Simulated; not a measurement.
# TlF: a tetragonal deformation path

An exercise on one series of results from a longer session: the logs are not shown, and one member is left open.

Program: an electronic-structure code. Level of theory: DFT LDA, scalar-relativistic, plane waves, PAW. These are calculated values, not measurements.

**The structure to begin with**

The structure is tetragonal, space group P4/nmm (No. 129). Conventional cell: a = 3.783 Å, b = 3.783 Å, c = 6.123 Å, α = 90.00°, β = 90.00°, γ = 90.00°. Tl (site symmetry 4mm) is surrounded by 5 F at 2.43 to 2.76 Å. F (site symmetry 4mm) has 5 Tl at 2.43 to 2.76 Å in its first shell of neighbours.

Coordinates:

```
CELL_PARAMETERS angstrom
3.78283 0.00000 0.00000
0.00000 3.78283 0.00000
0.00000 0.00000 6.12312
ATOMIC_POSITIONS crystal
Tl 0.50000 0.00000 0.25390
Tl 0.00000 0.50000 0.74610
F 0.50000 0.00000 0.85740
F 0.00000 0.50000 0.14260
```

The cell is taken as given, not relaxed at this level.

**Zero of energy**

The reference gives a free energy of -23881.5147 eV, pressure -3.94 GPa, largest force 0.335 eV/Å and gap on the mesh 2.98 eV. It was computed beforehand with the settings of the runs below.

Set-up of the first run:

At fixed volume and fractional coordinates, lengths along (0.000, 0.000, 1.000) are scaled against those across it; ρ is that ratio over its starting value.

The input, input.yaml:

```yaml
crystal:
  lattice:
    - [3.9934095238, 0.0, 0.0]
    - [0.0, 3.9934095238, 0.0]
    - [0.0, 0.0, 5.4943803621]
  atoms:
    - { symbol: Tl, position: [0.5, 0.0, 0.2539] }
    - { symbol: Tl, position: [0.0, 0.5, 0.7461] }
    - { symbol: F, position: [0.5, 0.0, 0.8574] }
    - { symbol: F, position: [0.0, 0.5, 0.1426] }
basis:
  ecutwfc: 420
kpoints:
  mp_grid: { grid: [8, 8, 4] }
hamiltonian:
  xc: lda
scf:
  occupations: { method: gaussian, width: 0.05 }
output:
  forces: true
  stress: true
  eigenvalues: true
```

Launch:

```console
$ dft run input.yaml --threads 1 --pin off --max-ram 2560MiB --backend cpu --events-out ev --progress --plain --runs-dir out
```

Steps of the session up to this table: ρ = 0.850; At ρ = 1.200; At ρ = 0.920; ρ = 1.100; At ρ = 0.960; ρ = 1.050; ρ = 0.800; Point ρ = 1.300.

One table of the session follows, with a row left open; its other results are not shown here.

```
    ρ  ΔE (meV/atom)  pressure (GPa)  gap on the mesh (eV)
0.800          166.7             2.5                  2.57
0.850           81.6            -0.3                  2.80
0.920           21.8            -2.7                  2.92
0.960            6.6            -3.5                  2.95
1.000            0.0            -3.9                  2.98
1.050            0.0            -4.2                  2.98
1.100              ?               ?                     ?
1.200           28.2            -3.4                  2.94
1.300           58.0            -2.1                  2.60
```

**Question.** Estimate the row for ρ = 1.100.

Worked estimate for «ΔE (meV/atom)». A straight line through the neighbours (1.050, 0.0) and (1.200, 28.2) gives 0.0 + (28.2 − 0.0) × (1.100 − 1.050) / (1.200 − 1.050) = 9.4; a parabola fitted to 4 rows on both sides gives 7.3.

The run gave: ΔE (meV/atom): 6.0; pressure (GPa): -4.1; gap on the mesh (eV): 2.97. In «ΔE (meV/atom)» the line misses by +3.4 and the parabola by +1.3.

Timing: 9 of the runs behind this (LDA single point; inputs of 4 atoms) took 3.9 to 5.9 s of wall time each (median 4.4 s), on one thread of Arm Neoverse V2. The hosts were shared with other jobs. The program was a development build.
